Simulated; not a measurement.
The system is MgO2.

```
CELL_PARAMETERS angstrom
4.82861 0.00000 0.00000
0.00000 4.82861 0.00000
0.00000 0.00000 4.82861
ATOMIC_POSITIONS crystal
Mg 0.00000 0.00000 0.00000
Mg 0.50000 0.00000 0.50000
Mg 0.50000 0.50000 0.00000
Mg 0.00000 0.50000 0.50000
O 0.58942 0.91058 0.08942
O 0.91058 0.08942 0.58942
O 0.08942 0.58942 0.91058
O 0.41058 0.41058 0.41058
O 0.58942 0.58942 0.58942
O 0.91058 0.41058 0.08942
O 0.08942 0.91058 0.41058
O 0.41058 0.08942 0.91058
```

The cell is a database's computed one.

| Property | Result |
| --- | --- |
| Program | unnamed code |
| Task | relaxation of cell and atoms |
| Functional | PBE |
| Dispersion | D4 |
| Potentials or basis | built-in PAW |
| Cutoff | 420 eV (not typed: the program's choice for these potentials) |
| k mesh | 6 × 6 × 6 |
| Occupations | fermi-dirac, width 0.05 eV |
| Spin | no spin polarisation |

At the start: volume 9.38 Å³/atom.

Problem. How do energy, volume and symmetry change on relaxing?

Solution. It ends after 6 steps and the volume is 9.60 Å³/atom (+2.3 %); space group Pa-3 (No. 205, to 0.05 Å).

Step by step:
| step | energy change (eV) | largest force (eV/Å) | volume (Å³) |
| --- | --- | --- | --- |
| 1 | 0.0000 | 0.0494 | 112.58 |
| 2 | -0.0115 | 0.0306 | 113.74 |
| 3 | -0.0116 | 0.0056 | 115.01 |
| 4 | -0.0260 | 0.0050 | 115.01 |
| 5 | -0.0250 | 0.0005 | 115.22 |
| 6 | -0.0265 | 0.0005 | 115.22 |

Final structure:
```
Mg O
1.0
     4.86599    0.00000    0.00000
     0.00000    4.86599    0.00000
     0.00000    0.00000    4.86599
Mg O
4 8
Direct
  0.00000 0.00000 0.00000
  0.50000 0.00000 0.50000
  0.50000 0.50000 0.00000
  0.00000 0.50000 0.50000
  0.58890 0.91110 0.08890
  0.91110 0.08890 0.58890
  0.08890 0.58890 0.91110
  0.41110 0.41110 0.41110
  0.58890 0.58890 0.58890
  0.91110 0.41110 0.08890
  0.08890 0.91110 0.41110
  0.41110 0.08890 0.91110
```

Caveat: the plane-wave basis is chosen anew once the cell has moved, so the energies of steps on either side of that aren't comparable; the pressure holds a Pulay correction of +0.8 GPa for the finite cutoff.

Run time: the PBE+D4 cell relaxation behind this (12 atoms in its input) took 15 s on 2 threads of Intel Xeon 6975P-C (Granite Rapids), with a peak memory of 0.53 GiB. Launch command: `dft run input.yaml --threads 2 --pin off --max-ram 5120MiB --backend cpu --events-out ev --progress --plain --runs-dir out`. The host was shared, so the time is rough. The program was a development build.
